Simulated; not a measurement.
**AlRh: how the settings move a single-point run**

Question: which choices in the input matter for AlRh?

Method: reference: DFT, r2SCAN, all-electron PAW with datasets made for the crystal, scalar-relativistic.

## (1) Starting point

Symmetry: Pm-3m, No. 221, cubic system. The conventional cell has a = 3.026 Å, b = 3.026 Å, c = 3.026 Å, α = 90.00°, β = 90.00°, γ = 90.00°. Around Al (site symmetry m-3m) lie 8 Rh at 2.62 Å. Around Rh (site symmetry m-3m) lie 8 Al at 2.62 Å.

Structure file:

```cif
data_structure
_symmetry_space_group_name_H-M 'P 1'
_symmetry_Int_Tables_number 1
_cell_length_a 3.0261
_cell_length_b 3.0261
_cell_length_c 3.0261
_cell_angle_alpha 90.000
_cell_angle_beta 90.000
_cell_angle_gamma 90.000
_cell_volume 27.71
loop_
_atom_site_label
_atom_site_type_symbol
_atom_site_fract_x
_atom_site_fract_y
_atom_site_fract_z
_atom_site_occupancy
Al1 Al 0.00000 0.00000 0.00000 1
Rh1 Rh 0.50000 0.50000 0.50000 1
```

## (2) Baseline

Input file input.yaml:

```yaml
crystal:
  lattice:
    - [3.0261397116, 0.0, 0.0]
    - [0.0, 3.0261397116, 0.0]
    - [0.0, 0.0, 3.0261397116]
  atoms:
    - { symbol: Al, position: [0.0, 0.0, 0.0] }
    - { symbol: Rh, position: [0.5, 0.5, 0.5] }
kpoints:
  mp_grid: { grid: [11, 11, 11] }
scf:
  occupations: { method: fermi_dirac, width: 0.03 }
hamiltonian:
  xc: r2scan
  pseudopotentials: { kind: all_electron, datasets: crystal }
output:
  forces: true
  stress: true
  eigenvalues: true
  efg: { contact_densities: true }
```

The run is started by

```bash
$ dft run input.yaml --threads 1 --pin off --max-ram 2048MiB --backend cpu --events-out ev --progress --plain --runs-dir out
```

## (3) Variant: xc rpbe

Edit input.yaml of step 2 so:

```diff
@@ -13,3 +13,3 @@
 hamiltonian:
-  xc: r2scan
+  xc: rpbe
   pseudopotentials: { kind: all_electron, datasets: crystal }
```

## (4) Changing settings: lower_state_search standard

Edit input.yaml of step 2 so:

```diff
@@ -12,2 +12,3 @@
   occupations: { method: fermi_dirac, width: 0.03 }
+  lower_state_search: standard
 hamiltonian:
```

Q: Predict the outcome of this session. Wanted: for each run, ending; energy change; pressure; gap; force.

**Answer**, as computed:

```csv
run,ending,energy change,pressure (GPa),gap (eV),force (eV/Å),cycles,time
reference,converged,0,-9.1,0.00,0.00,10,8.3 s
1: xc rpbe,converged,not comparable,-1.0,0.00,0.00,8,5.2 s
2: lower_state_search standard,converged,0.0 meV/atom,-9.1,0.00,0.00,10,8.3 s
```

Residual by cycle in the longest SCF loop of each run; runs are numbered as in the table. The quantity is the density residual dr2, in eV.

```csv
cycle,reference,run 1,run 2
1,2.31,2.51,2.31
2,0.161,1.95,0.161
3,0.0494,0.0951,0.0494
4,0.126,0.00431,0.126
5,6.3e-4,2.6e-5,6.3e-4
6,8.7e-5,3.2e-5,8.7e-5
7,3.1e-6,3.4e-6,3.1e-6
8,4.4e-6,4.7e-8,4.4e-6
9,2.3e-7,-,2.3e-7
10,2.9e-9,-,2.9e-9
```

«lower_state_search standard» leaves the energy as it was. The pressure spans -9.1 to -1.0 GPa over the reference and the converged variants.

Changed settings gave other datasets; differences in energy of a few meV/atom between such runs can come from the datasets alone.

Run times: 3 timed runs behind this (inputs of 2 atoms) took 5.2 to 8.3 s of wall time each, on one thread (processor not recorded). The program was a development build.
